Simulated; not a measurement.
**Li₃Pb: 30 steps of 3.0 fs from 300 K**

Computed with an electronic-structure code, DFT, LDA, all-electron LAPW, scalar-relativistic.

Command: `dft run input.yaml --threads 2 --pin off --max-ram 6144MiB --backend cpu --events-out ev --progress --plain --runs-dir out` The run took 5.1 min on 2 threads of Arm Neoverse V2 (shared host), peak memory 0.4 GiB.

```yaml
crystal:
  lattice:
    - [0.0, 3.3435, 3.3435]
    - [3.3435, 0.0, 3.3435]
    - [3.3435, 3.3435, 0.0]
  atoms:
    - { symbol: Li, position: [0.5, 0.5, 0.5] }
    - { symbol: Li, position: [0.25, 0.25, 0.25] }
    - { symbol: Li, position: [0.75, 0.75, 0.75] }
    - { symbol: Pb, position: [0.0, 0.0, 0.0] }
kpoints:
  mp_grid: { grid: [5, 5, 5] }
scf:
  occupations: { method: fermi_dirac, width: 0.08 }
hamiltonian:
  xc: lda
  pseudopotentials: { kind: all_electron, lapw: { basis_error: 0.001 } }
output:
  forces: true
  stress: true
md:
  timestep: 3.0
  n_steps: 30
  ensemble: nve
  temperature: 300
  initial_velocities: maxwell_boltzmann
  seed: 48291
```

No spin–orbit coupling, which matters for the heavy atoms here.

The geometry is COD entry 1523128, unchecked; take it as a test cell.

Each frame lists Cartesian positions (Å) and forces (eV/Å). Free energies count from the first step, -568369.2833 eV.

Step 0 (t = 0.0 fs): E = 0.0 meV, T = 300 K, conserved energy 0.0 meV

```
Li    3.3435    3.3435    3.3435     0.000   0.000   0.000
Li    1.6718    1.6718    1.6718     0.000   0.000   0.000
Li    5.0152    5.0152    5.0152     0.000   0.000   0.000
Pb    0.0000    0.0000    0.0000     0.000   0.000   0.000
```

Step 1 (t = 3.0 fs): E = +1.8 meV, T = 295 K, conserved energy 0.0 meV

```
Li    3.3155    3.3453    3.3216     0.013  -0.013   0.029
Li    1.6608    1.6593    1.6669     0.007   0.027  -0.001
Li    4.9820    5.0098    5.0170     0.054   0.012  -0.017
Pb    0.0024    0.0005    0.0008    -0.074  -0.026  -0.011
```

Step 2 (t = 6.0 fs): E = +6.9 meV, T = 282 K, conserved energy 0.0 meV

```
Li    3.2876    3.3469    3.3000     0.026  -0.024   0.056
Li    1.6500    1.6471    1.6620     0.015   0.054   0.000
Li    4.9494    5.0045    5.0186     0.106   0.023  -0.034
Pb    0.0048    0.0011    0.0017    -0.148  -0.053  -0.022
```

Step 3 (t = 9.0 fs): E = +15.1 meV, T = 261 K, conserved energy +0.1 meV

```
Li    3.2601    3.3482    3.2792     0.040  -0.033   0.082
Li    1.6394    1.6356    1.6571     0.024   0.079   0.003
Li    4.9181    4.9995    5.0197     0.156   0.034  -0.051
Pb    0.0071    0.0016    0.0025    -0.220  -0.079  -0.033
```

Step 4 (t = 12.0 fs): E = +25.6 meV, T = 234 K, conserved energy +0.1 meV

```
Li    3.2331    3.3491    3.2594     0.055  -0.041   0.105
Li    1.6291    1.6252    1.6522     0.033   0.101   0.008
Li    4.8888    4.9949    5.0202     0.200   0.043  -0.068
Pb    0.0094    0.0021    0.0033    -0.288  -0.103  -0.045
```

Step 5 (t = 15.0 fs): E = +37.7 meV, T = 203 K, conserved energy +0.2 meV

```
Li    3.2068    3.3495    3.2409     0.071  -0.047   0.125
Li    1.6191    1.6159    1.6475     0.042   0.122   0.014
Li    4.8619    4.9909    5.0199     0.240   0.050  -0.082
Pb    0.0115    0.0025    0.0041    -0.353  -0.125  -0.057
```

Step 6 (t = 18.0 fs): E = +50.6 meV, T = 170 K, conserved energy +0.2 meV

```
Li    3.1814    3.3493    3.2239     0.088  -0.050   0.143
Li    1.6097    1.6082    1.6429     0.050   0.138   0.021
Li    4.8381    4.9874    5.0185     0.274   0.055  -0.094
Pb    0.0134    0.0029    0.0049    -0.412  -0.143  -0.070
```

Step 7 (t = 21.0 fs): E = +63.3 meV, T = 138 K, conserved energy +0.3 meV

```
Li    3.1570    3.3484    3.2087     0.107  -0.052   0.158
Li    1.6010    1.6023    1.6386     0.058   0.151   0.028
Li    4.8177    4.9847    5.0159     0.301   0.058  -0.101
Pb    0.0152    0.0032    0.0056    -0.465  -0.158  -0.085
```

Step 8 (t = 24.0 fs): E = +75.0 meV, T = 108 K, conserved energy +0.3 meV

```
Li    3.1340    3.3469    3.1956     0.127  -0.052   0.169
Li    1.5929    1.5982    1.6346     0.064   0.160   0.035
Li    4.8011    4.9827    5.0121     0.321   0.059  -0.104
Pb    0.0168    0.0034    0.0063    -0.511  -0.167  -0.100
```

Step 9 (t = 27.0 fs): E = +85.3 meV, T = 81 K, conserved energy +0.4 meV

```
Li    3.1126    3.3448    3.1845     0.148  -0.050   0.178
Li    1.5857    1.5961    1.6311     0.069   0.164   0.041
Li    4.7885    4.9814    5.0070     0.333   0.056  -0.103
Pb    0.0182    0.0036    0.0070    -0.550  -0.170  -0.116
```

Step 10 (t = 30.0 fs): E = +93.4 meV, T = 60 K, conserved energy +0.4 meV

```
Li    3.0931    3.3421    3.1756     0.170  -0.046   0.184
Li    1.5793    1.5961    1.6281     0.072   0.164   0.045
Li    4.7800    4.9809    5.0006     0.339   0.051  -0.096
Pb    0.0194    0.0037    0.0076    -0.580  -0.168  -0.133
```

Step 11 (t = 33.0 fs): E = +99.2 meV, T = 45 K, conserved energy +0.4 meV

```
Li    3.0756    3.3387    3.1691     0.192  -0.041   0.186
Li    1.5738    1.5981    1.6256     0.073   0.158   0.048
Li    4.7758    4.9809    4.9930     0.337   0.043  -0.083
Pb    0.0203    0.0038    0.0081    -0.602  -0.160  -0.151
```

Step 12 (t = 36.0 fs): E = +102.5 meV, T = 37 K, conserved energy +0.4 meV

```
Li    3.0606    3.3349    3.1649     0.214  -0.034   0.186
Li    1.5693    1.6021    1.6238     0.073   0.148   0.048
Li    4.7758    4.9815    4.9843     0.328   0.033  -0.066
Pb    0.0209    0.0037    0.0086    -0.616  -0.148  -0.168
```

Step 13 (t = 39.0 fs): E = +103.4 meV, T = 34 K, conserved energy +0.4 meV

```
Li    3.0483    3.3306    3.1630     0.236  -0.025   0.184
Li    1.5656    1.6080    1.6225     0.072   0.133   0.046
Li    4.7799    4.9825    4.9748     0.313   0.022  -0.045
Pb    0.0213    0.0037    0.0090    -0.621  -0.131  -0.184
```

Step 14 (t = 42.0 fs): E = +102.2 meV, T = 38 K, conserved energy +0.3 meV

```
Li    3.0389    3.3261    3.1634     0.255  -0.015   0.178
Li    1.5629    1.6155    1.6219     0.070   0.115   0.041
Li    4.7879    4.9838    4.9648     0.292   0.011  -0.021
Pb    0.0215    0.0035    0.0094    -0.617  -0.111  -0.199
```

Step 15 (t = 45.0 fs): E = +99.1 meV, T = 45 K, conserved energy +0.3 meV

```
Li    3.0327    3.3213    3.1661     0.272  -0.003   0.171
Li    1.5610    1.6245    1.6217     0.067   0.093   0.035
Li    4.7996    4.9853    4.9545     0.265   0.000   0.006
Pb    0.0213    0.0033    0.0097    -0.605  -0.090  -0.212
```

Step 16 (t = 48.0 fs): E = +94.6 meV, T = 57 K, conserved energy +0.3 meV

```
Li    3.0299    3.3165    3.1708     0.287   0.009   0.161
Li    1.5600    1.6346    1.6220     0.064   0.069   0.028
Li    4.8146    4.9867    4.9443     0.234  -0.010   0.033
Pb    0.0210    0.0031    0.0098    -0.584  -0.068  -0.223
```

Step 17 (t = 51.0 fs): E = +89.1 meV, T = 71 K, conserved energy +0.3 meV

```
Li    3.0307    3.3118    3.1776     0.297   0.022   0.149
Li    1.5597    1.6456    1.6226     0.061   0.043   0.021
Li    4.8325    4.9880    4.9345     0.198  -0.017   0.061
Pb    0.0203    0.0029    0.0099    -0.556  -0.048  -0.231
```

Step 18 (t = 54.0 fs): E = +82.8 meV, T = 87 K, conserved energy +0.2 meV

```
Li    3.0352    3.3074    3.1863     0.303   0.035   0.135
Li    1.5603    1.6571    1.6235     0.059   0.017   0.014
Li    4.8529    4.9891    4.9254     0.159  -0.022   0.088
Pb    0.0195    0.0026    0.0099    -0.521  -0.029  -0.237
```

Step 19 (t = 57.0 fs): E = +76.2 meV, T = 104 K, conserved energy +0.2 meV

```
Li    3.0435    3.3034    3.1966     0.304   0.048   0.119
Li    1.5615    1.6688    1.6246     0.058  -0.010   0.008
Li    4.8753    4.9900    4.9174     0.117  -0.024   0.113
Pb    0.0184    0.0023    0.0098    -0.479  -0.014  -0.240
```

Step 20 (t = 60.0 fs): E = +69.5 meV, T = 122 K, conserved energy +0.2 meV

```
Li    3.0556    3.3000    3.2085     0.300   0.061   0.101
Li    1.5635    1.6804    1.6258     0.058  -0.035   0.004
Li    4.8992    4.9905    4.9109     0.074  -0.024   0.136
Pb    0.0172    0.0020    0.0096    -0.432  -0.002  -0.241
```

Step 21 (t = 63.0 fs): E = +62.9 meV, T = 139 K, conserved energy +0.2 meV

```
Li    3.0715    3.2974    3.2216     0.291   0.072   0.082
Li    1.5662    1.6916    1.6270     0.060  -0.059   0.002
Li    4.9240    4.9907    4.9061     0.030  -0.020   0.156
Pb    0.0157    0.0017    0.0092    -0.380   0.007  -0.240
```

Step 22 (t = 66.0 fs): E = +56.6 meV, T = 155 K, conserved energy +0.2 meV

```
Li    3.0910    3.2957    3.2357     0.276   0.081   0.063
Li    1.5696    1.7020    1.6283     0.063  -0.081   0.002
Li    4.9491    4.9907    4.9032    -0.013  -0.013   0.172
Pb    0.0141    0.0014    0.0088    -0.326   0.013  -0.237
```

Step 23 (t = 69.0 fs): E = +50.6 meV, T = 170 K, conserved energy +0.2 meV

```
Li    3.1139    3.2950    3.2506     0.257   0.089   0.042
Li    1.5739    1.7114    1.6295     0.067  -0.100   0.005
Li    4.9741    4.9905    4.9024    -0.054  -0.005   0.185
Pb    0.0123    0.0011    0.0083    -0.270   0.016  -0.232
```

Step 24 (t = 72.0 fs): E = +45.1 meV, T = 184 K, conserved energy +0.2 meV

```
Li    3.1401    3.2954    3.2661     0.233   0.094   0.022
Li    1.5790    1.7196    1.6309     0.072  -0.116   0.010
Li    4.9984    4.9902    4.9040    -0.092   0.005   0.193
Pb    0.0105    0.0008    0.0077    -0.213   0.018  -0.225
```

Step 25 (t = 75.0 fs): E = +40.0 meV, T = 198 K, conserved energy +0.2 meV

```
Li    3.1692    3.2970    3.2818     0.205   0.096   0.002
Li    1.5849    1.7263    1.6323     0.077  -0.130   0.017
Li    5.0216    4.9900    4.9080    -0.126   0.015   0.195
Pb    0.0085    0.0006    0.0070    -0.157   0.019  -0.215
```

Step 26 (t = 78.0 fs): E = +35.2 meV, T = 210 K, conserved energy +0.2 meV

```
Li    3.2009    3.2998    3.2975     0.174   0.095  -0.017
Li    1.5919    1.7314    1.6340     0.083  -0.139   0.026
Li    5.0431    4.9900    4.9145    -0.153   0.025   0.193
Pb    0.0065    0.0003    0.0062    -0.103   0.019  -0.202
```

Step 27 (t = 81.0 fs): E = +30.9 meV, T = 221 K, conserved energy +0.2 meV

```
Li    3.2347    3.3037    3.3131     0.139   0.091  -0.033
Li    1.5999    1.7347    1.6360     0.087  -0.146   0.035
Li    5.0628    4.9903    4.9233    -0.175   0.034   0.184
Pb    0.0045    0.0001    0.0053    -0.051   0.021  -0.186
```

Step 28 (t = 84.0 fs): E = +27.1 meV, T = 231 K, conserved energy +0.2 meV

```
Li    3.2703    3.3088    3.3282     0.103   0.085  -0.048
Li    1.6089    1.7362    1.6385     0.090  -0.149   0.044
Li    5.0803    4.9911    4.9345    -0.190   0.040   0.171
Pb    0.0024   -0.0002    0.0043    -0.002   0.023  -0.166
```

Step 29 (t = 87.0 fs): E = +23.8 meV, T = 239 K, conserved energy +0.2 meV

```
Li    3.3072    3.3150    3.3427     0.064   0.076  -0.061
Li    1.6191    1.7359    1.6415     0.092  -0.148   0.052
Li    5.0953    4.9923    4.9478    -0.199   0.044   0.151
Pb    0.0003   -0.0004    0.0033     0.043   0.027  -0.142
```

Step 30 (t = 90.0 fs): E = +21.3 meV, T = 246 K, conserved energy +0.2 meV

```
Li    3.3448    3.3221    3.3564     0.024   0.065  -0.070
Li    1.6305    1.7337    1.6451     0.091  -0.142   0.058
Li    5.1079    4.9941    4.9629    -0.202   0.045   0.127
Pb   -0.0018   -0.0006    0.0022     0.087   0.033  -0.114
```

Q: What is the mean temperature over the last 16 frames?

A: 155 K; so short a run of so small a cell isn't equilibrated.
